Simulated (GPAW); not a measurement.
Runs of GPAW 26.7.0 on PbSe (Clausthalite). Symmetry: Fm-3m, No. 225, cubic system. The conventional cell has a = 6.121 Å, b = 6.121 Å, c = 6.121 Å, α = 90.00°, β = 90.00°, γ = 90.00°. Pb (site symmetry m-3m) has 6 Se at 3.06 Å as nearest neighbours. Se (site symmetry m-3m) has 6 Pb at 3.06 Å as nearest neighbours. 

```tsv
task	level	potentials or basis	spin	cell	k mesh	optimizer	fmax	max steps	target pressure	convergence	gap on the mesh (eV)	pressure (GPa)	V0 of scaled cells (Å³/atom)	B0 (GPa)
equation of state	LDA	the program's PAW data sets (release 1.2.1) made for this functional, pw	off	as given	6 × 6 × 6	-	-	-	-	-	-	-	27.34	55
single point	TB-mBJ	GPAW PAW data sets for LDA (gpaw-data 1.2.1), pw	off	as given	6 × 6 × 6	-	-	-	-	-	0.77	-	-	-
relaxation of cell and atoms	PBEsol	PAW data sets generated in the run's folder for this functional, pw	off	relaxed to 2 GPa	8 × 8 × 8	BFGS	0.02 eV/Å	60	2 GPa	density=1e-05 forces=0.0001	(c)	2.1	-	-
equation of state	PBEsol	PAW data sets generated in the run's folder for this functional, pw	off	as given	6 × 6 × 6	-	-	-	-	-	-	-	(b)	51
relaxation of cell and atoms	PBEsol	PAW data sets generated in the run's folder for this functional, pw	off	relaxed to 10 GPa	8 × 8 × 8	BFGS	0.02 eV/Å	60	10 GPa	density=1e-05 forces=0.0001	0.48	10.0	-	-
relaxation of cell and atoms	PBEsol	PAW data sets generated in the run's folder for this functional, pw	off	relaxed to 20 GPa	8 × 8 × 8	BFGS	0.02 eV/Å	60	20 GPa	density=1e-05 forces=0.0001	0.83	20.0	-	-
relaxation of cell and atoms	PBEsol	PAW data sets generated in the run's folder for this functional, pw	off	relaxed to 5 GPa	8 × 8 × 8	BFGS	0.02 eV/Å	60	5 GPa	density=1e-05 forces=0.0001	0.20	5.0	-	-
relaxation of cell and atoms	PBEsol	PAW data sets generated in the run's folder for this functional, pw	off	relaxed	8 × 8 × 8	BFGS	0.02 eV/Å	60	-	density=1e-05 forces=0.0001	0.11	0.0	-	-
band structure	RPBE	the program's PAW data sets (release 1.2.1) made for this functional, pw	SOC, no magnetisation	as given	6 × 6 × 6	-	-	-	-	-	(a)	4.0	-	-
```

Alike in all rows: cutoff (eV) 600; smearing fermi-dirac 0.05 eV.

**Question.** Fill in the values left out.

**Answer.** (a) 0.34; (b) 28.22; (c) 0.03.

Caveats: spin-orbit coupling is left out, which as a rule narrows the gap of such compounds by several tenths of an eV (some runs); the real-space grid changes only in steps as the cell moves (some runs); a model potential gives levels but no total energy (some runs); the PAW data sets were made with another functional, which shifts forces and pressure a little (some runs); the volume moved by over 15 % at a fixed basis, so the end points are rough (some runs); spin-orbit coupling was added after a scalar SCF, so levels and gaps hold it while energy, forces, pressure and moments don't (some runs); this program's spin-orbit splittings come out too wide for heavy elements (some runs).

A k mesh can miss the band edges, and rows without SOC leave out spin-orbit coupling on Pb, Se.

Runs at the PBE level aren't shown here.

Wall time of the runs with 2 atoms in the input: RPBE band structure, 21 s; TB-mBJ single point, 38 s; PBEsol equation of state, 42 s; LDA equation of state, 57 s; PBEsol cell relaxation (5 runs), 55 to 96 s each. They ran on one thread of various AMD EPYC, Arm Neoverse and Intel Xeon processors. This isn't a like-for-like benchmark. The hosts were shared with other jobs, which can slow a run.
